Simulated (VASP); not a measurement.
# Ge in VASP: single point with PBEsol

Aim: the single point of Ge with PBEsol.

All numbers are computed with VASP 6.6.1; they aren't measurements. Logs are shortened: lines on timing, memory, paths and dates and some standing lists are left out, and cuts for length are marked.

## (1) The cell of the first run

The cell holds a slab with vacuum, 4 atoms: a = 3.471 Å, b = 3.471 Å, c = 34.104 Å, α = 90.00°, β = 90.00°, γ = 120.00°.

The slab is cut from a database's or a generator's crystal, which needn't be the stable form of the element.

## (2) Single point, PBEsol (C replaced by Ge, lengths x 1.347, strained and moved within the space group)

Input file INCAR:

```
SYSTEM = Ge
PREC = Accurate
ENCUT = 520
EDIFF = 1E-6
ISMEAR = 0
SIGMA = 0.1
LREAL = .False.
LASPH = .True.
NELM = 100
ALGO = Normal
ISIF = 2
LWAVE = .False.
LCHARG = .False.
GGA = PS
NBANDS = 36
```

Input file KPOINTS:

```
Automatic mesh
0
Gamma
  6 6 1
  0 0 0
```

Input file POSCAR:

```
Ge
1.0
    3.4709442133      0.0000000000      0.0000000000
   -1.7354721066      3.0059258639      0.0000000000
    0.0000000000      0.0000000000     34.1041817936
Ge
4
Direct
    0.0000000000      0.0000000000      0.5704687700
    0.0000000000      0.0000000000      0.4295312300
    0.3333333300      0.6666666700      0.4295245600
    0.6666666700      0.3333333300      0.5704754400
```

Potentials or basis: VASP PAW PBE potentials, release 64 (Ge_d).

Launch:

```bash
$ cat potpaw_PBE.64/Ge_d/POTCAR > POTCAR
$ mpirun -np 1 vasp_std > vasp.out
```

OUTCAR:

```text
SYSTEM = Ge
   PREC = Accurate
   ENCUT = 520
   EDIFF = 1E-6
   ISMEAR = 0
   LREAL = .False.
   LASPH = .True.
   NELM = 100
   ISIF = 2
   GGA = PS

 ion  position               nearest neighbor table
   1  0.000  0.000  0.570-   4 2.00   4 2.00   4 2.00
   2  0.000  0.000  0.430-   3 2.00   3 2.00   3 2.00
   3  0.333  0.667  0.430-   2 2.00   2 2.00   2 2.00
   4  0.667  0.333  0.570-   1 2.00   1 2.00   1 2.00

  LATTYP: Found a hexagonal cell.
 ALAT       =     3.4709442133
 C/A-ratio  =     9.8256208391

  Lattice vectors:

 A1 = (   3.4709442133,   0.0000000000,   0.0000000000)
 A2 = (  -1.7354721066,   3.0059258639,   0.0000000000)
 A3 = (   0.0000000000,   0.0000000000,  34.1041817936)

Analysis of symmetry for initial positions (statically):
=====================================================================
 Subroutine PRICEL returns:
 Original cell was already a primitive cell.

 Routine SETGRP: Setting up the symmetry group for a
 hexagonal supercell.

 Subroutine GETGRP returns: Found 12 space group operations
 (whereof 12 operations were pure point group operations)
 out of a pool of 24 trial point group operations.

The static configuration has the point symmetry D_3d.

Analysis of symmetry for dynamics (positions and initial velocities):
=====================================================================
 Subroutine PRICEL returns:
 Original cell was already a primitive cell.

 Routine SETGRP: Setting up the symmetry group for a
 hexagonal supercell.

 Subroutine GETGRP returns: Found 12 space group operations
 (whereof 12 operations were pure point group operations)
 out of a pool of 24 trial point group operations.

The dynamic configuration has the point symmetry D_3d.

 Subroutine INISYM returns: Found 12 space group operations
 (whereof 12 operations are pure point group operations),
 and found     1 'primitive' translations

----------------------------------------------------------------------------------------

                                     Primitive cell

  volume of cell :     355.8226

  direct lattice vectors                    reciprocal lattice vectors
     3.470944213  0.000000000  0.000000000     0.288106042  0.166338101  0.000000000
    -1.735472107  3.005925864  0.000000000     0.000000000  0.332676202  0.000000000
     0.000000000  0.000000000 34.104181794     0.000000000  0.000000000  0.029321917

  length of vectors
     3.470944213  3.470944213 34.104181794     0.332676202  0.332676202  0.029321917

  position of ions in fractional coordinates (direct lattice)
     0.000000000  0.000000000  0.570468770
     0.000000000  0.000000000  0.429531230
     0.333333330  0.666666670  0.429524560
     0.666666670  0.333333330  0.570475440

  ion indices of the primitive-cell ions
   primitive index   ion index
                 1           1
                 2           2
                 3           3
                 4           4

----------------------------------------------------------------------------------------

 KPOINTS: Automatic mesh

Automatic generation of k-mesh.
 Grid dimensions read from file:
 generate k-points for:    6    6    1

 Generating k-lattice:

  Cartesian coordinates                     Fractional coordinates (reciprocal lattice)
     0.048017674  0.027723017  0.000000000     0.166666667  0.000000000  0.000000000
     0.000000000  0.055446034  0.000000000     0.000000000  0.166666667  0.000000000
     0.000000000  0.000000000  0.029321917     0.000000000  0.000000000  1.000000000

  Length of vectors
     0.055446034  0.055446034  0.029321917

  Shift w.r.t. Gamma in fractional coordinates (k-lattice)
     0.000000000  0.000000000  0.000000000

 Subroutine IBZKPT returns following result:
 ===========================================

 Found      7 irreducible k-points:

 Following reciprocal coordinates:
            Coordinates               Weight
  0.000000  0.000000  0.000000      1.000000
  0.166667 -0.000000  0.000000      6.000000
  0.333333 -0.000000  0.000000      6.000000
  0.500000 -0.000000  0.000000      3.000000
  0.166667  0.166667  0.000000      6.000000
  0.333333  0.166667  0.000000     12.000000
  0.333333  0.333333  0.000000      2.000000
   k-points           NKPTS =      7   k-points in BZ     NKDIM =      7   number of bands    NBANDS=     36
   number of dos      NEDOS =    301   number of ions     NIONS =      4
   total plane-waves  NPLWV = 200704
   dimension x,y,z NGX =    28 NGY =   28 NGZ =  256
   dimension x,y,z NGXF=    56 NGYF=   56 NGZF=  512
   ions per type =               4
   NGX,Y,Z   is equivalent  to a cutoff of  13.41, 13.41, 12.48 a.u.
   NGXF,Y,Z  is equivalent  to a cutoff of  26.82, 26.82, 24.96 a.u.
 SYSTEM =  Ge
   PREC   = accura    normal or accurate (medium, high low for compatibility)
   ISTART =      0    job   : 0-new  1-cont  2-samecut
   ICHARG =      2    charge: 1-file 2-atom 10-const
   ISPIN  =      1    spin polarized calculation?
   LNONCOLLINEAR =      F non collinear calculations
   LSORBIT =      F    spin-orbit coupling
   LASPH  =      T    aspherical Exc in radial PAW
   ENCUT  =  520.0 eV  38.22 Ry    6.18 a.u.   6.45  6.45 63.41*2*pi/ulx,y,z
   NELM   =    100;   NELMIN=  2; NELMDL= -5     # of ELM steps
   EDIFF  = 0.1E-05   stopping-criterion for ELM
   LREAL  =      F    real-space projection
   EDIFFG = 0.1E-04   stopping-criterion for IOM
   NSW    =      0    number of steps for IOM
   IBRION =     -1    ionic relax: 0-MD 1-quasi-New 2-CG
   NFREE  =      0    steps in history (QN), initial steepest desc. (CG)
   ISIF   =      2    stress and relaxation
   ISYM   =      2    0-nonsym 1-usesym 2-fastsym
   POTIM  = 0.5000    time-step for ionic-motion
   TEBEG  =    0.0;   TEEND  =   0.0 temperature during run
   PSTRESS=    0.0 pullay stress
   NELECT =      56.0000    total number of electrons
   NUPDOWN=      -1.0000    fix difference up-down
   EMIN   =  10.00;   EMAX   =-10.00  energy-range for DOS
   EFERMI =   0.00;   METHOD = LEGACY
   ISMEAR =     0;   SIGMA  =   0.10  broadening in eV -4-tet -1-fermi 0-gaus
   EFERMI_NEDOS =   21; number of points for ismear=-14 and -15
   IALGO  =     38    algorithm
   IMIX   =      4    mixing-type and parameters
     AMIX     =   0.40;   BMIX     =  1.00
     AMIX_MAG =   1.60;   BMIX_MAG =  1.00
  volume/ion in A,a.u.               =      88.96       600.30
  Fermi-wavevector in a.u.,A,eV,Ry     =   0.883879  1.670290 10.629453  0.781243
  Thomas-Fermi vector in A             =   2.004705
   LORBIT       =      0    0 simple, 1 ext, 2 COOP (PROOUT), +10 PAW based schemes
   GGA     = PS    functional components
   LHFCALC =     F    Hartree Fock is set to
   AEXX    =    0.0000 exact exchange contribution
   IVDW    =     0    specifies the selected vdW correction
   LEPSILON=     F    determine dielectric tensor
   LRPA    =     F    only Hartree local field effects (RPA)
 non-spin polarized calculation
 Gauss-broadening in eV      SIGMA  =   0.10
  energy-cutoff  :      520.00
  volume of cell :      355.82
 maximum number of plane-waves:      9657
 NGX is ok and might be reduce to    28
   NGX = 13   NGY = 13   NGZ =127

 number of electron      55.9999976 magnetization

 Free energy of the ion-electron system (eV)
  ---------------------------------------------------
  ext. energy  EPLUGINS =         0.00000000
  ---------------------------------------------------
  free energy    TOTEN  =       -11.42917095 eV

  energy without entropy =      -11.42278693  energy(sigma->0) =      -11.42597894

 E-fermi :  -1.8756     XC(G=0):  -2.7437

 val. band max:       -1.8757421539   @ k =   0.3333   0.3333   0.0000
 cond. band min:      -1.6679805325   @ k =   0.3333   0.3333   0.0000
 fundamental gap:      0.2077616213
 Fermi energy:        -1.8756179887

 k-point     1 :       0.0000    0.0000    0.0000
  band No.  band energies     occupation
      1     -27.4309      2.00000
      2     -27.4308      2.00000
      3     -27.2882      2.00000
      4     -27.2882      2.00000
      5     -27.2882      2.00000
      6     -27.2882      2.00000
[... 28 lines left out ...]
     35       2.4480      0.00000
     36       2.7544      0.00000

 k-point     2 :       0.1667   -0.0000    0.0000
  band No.  band energies     occupation
      1     -27.4747      2.00000
      2     -27.4747      2.00000
      3     -27.4236      2.00000
      4     -27.4236      2.00000
      5     -27.3612      2.00000
      6     -27.3611      2.00000
[... 28 lines left out ...]
     35       2.9086      0.00000
     36       3.6170      0.00000

 k-point     3 :       0.3333   -0.0000    0.0000
  band No.  band energies     occupation
      1     -27.6309      2.00000
      2     -27.6309      2.00000
      3     -27.5865      2.00000
      4     -27.5865      2.00000
      5     -27.3420      2.00000
      6     -27.3419      2.00000
[... 28 lines left out ...]
     35       3.9986      0.00000
     36       4.2721      0.00000

 k-point     4 :       0.5000   -0.0000    0.0000
  band No.  band energies     occupation
      1     -27.6983      2.00000
      2     -27.6983      2.00000
      3     -27.6475      2.00000
      4     -27.6475      2.00000
      5     -27.3235      2.00000
      6     -27.3234      2.00000
[... 28 lines left out ...]
     35       5.4497      0.00000
     36       5.4647      0.00000

 k-point     5 :       0.1667    0.1667    0.0000
  band No.  band energies     occupation
      1     -27.6484      2.00000
      2     -27.6484      2.00000
      3     -27.4649      2.00000
      4     -27.4649      2.00000
      5     -27.3789      2.00000
      6     -27.3788      2.00000
[... 28 lines left out ...]
     35       3.5282      0.00000
     36       3.6573      0.00000

 k-point     6 :       0.3333    0.1667    0.0000
  band No.  band energies     occupation
      1     -27.7860      2.00000
      2     -27.7860      2.00000
      3     -27.5155      2.00000
      4     -27.5155      2.00000
      5     -27.3565      2.00000
      6     -27.3565      2.00000
[... 28 lines left out ...]
     35       4.2647      0.00000
     36       4.8714      0.00000

 k-point     7 :       0.3333    0.3333    0.0000
  band No.  band energies     occupation
      1     -27.8560      2.00000
      2     -27.8560      2.00000
      3     -27.4197      2.00000
      4     -27.4197      2.00000
      5     -27.4196      2.00000
      6     -27.4196      2.00000
[... 28 lines left out ...]
     35       5.5782      0.00000
     36       6.4043      0.00000

------------------------ aborting loop because EDIFF is reached ----------------------------------------

  FORCE on cell =-STRESS in cart. coord.  units (eV):
  Direction    XX          YY          ZZ          XY          YZ          ZX
  --------------------------------------------------------------------------------------
  -------------------------------------------------------------------------------------
  Total       44.6653705     44.6653705     -0.3216307      0.0000000      0.0000000      0.0000000
  in kB      201.1166332    201.1166332     -1.4482199      0.0000000      0.0000000      0.0000000
  external PRESSURE =     133.5950155 kB  Pullay stress =       0.0000000 kB

 VOLUME and BASIS-vectors are now :
 -----------------------------------------------------------------------------
  energy-cutoff  :      520.00
  volume of cell :      355.82
      direct lattice vectors                 reciprocal lattice vectors
     3.470944213  0.000000000  0.000000000     0.288106042  0.166338101  0.000000000
    -1.735472107  3.005925864  0.000000000     0.000000000  0.332676202  0.000000000
     0.000000000  0.000000000 34.104181794     0.000000000  0.000000000  0.029321917

 POSITION                                       TOTAL-FORCE (eV/Angst)
 -----------------------------------------------------------------------------------
      0.00000      0.00000     19.45537        -0.000000      0.000000     -0.045548
      0.00000      0.00000     14.64881         0.000000     -0.000000      0.045548
     -0.00000      2.00395     14.64858        -0.000000      0.000000      0.015199
      1.73547      1.00198     19.45560         0.000000     -0.000000     -0.015199
 -----------------------------------------------------------------------------------
    total drift:                                0.000000      0.000000     -0.000000

  FREE ENERGIE OF THE ION-ELECTRON SYSTEM (eV)
  ---------------------------------------------------
  free  energy   TOTEN  =       -11.4291709493 eV

  energy  without entropy=      -11.4227869328  energy(sigma->0) =      -11.42597894
```

It took 5.6 min on 1 thread of Intel Xeon Platinum 8175M at 2.50GHz (Skylake/Cascade Lake), shared host; peak memory 0.47 GiB.

What came out:

| Item | Value |
| --- | --- |
| Free energy | -11.4292 eV |
| Largest force | 0.046 eV/Å |
| Band gap on the k mesh | none (metal or under the smearing width) |

Forces on the atoms (eV/Å):
```
Ge   0.000  0.000 -0.046
Ge   0.000  0.000  0.046
Ge   0.000  0.000  0.015
Ge   0.000  0.000 -0.015
```

Caveat: the PAW data sets were made with another functional, which shifts forces and pressure a little.
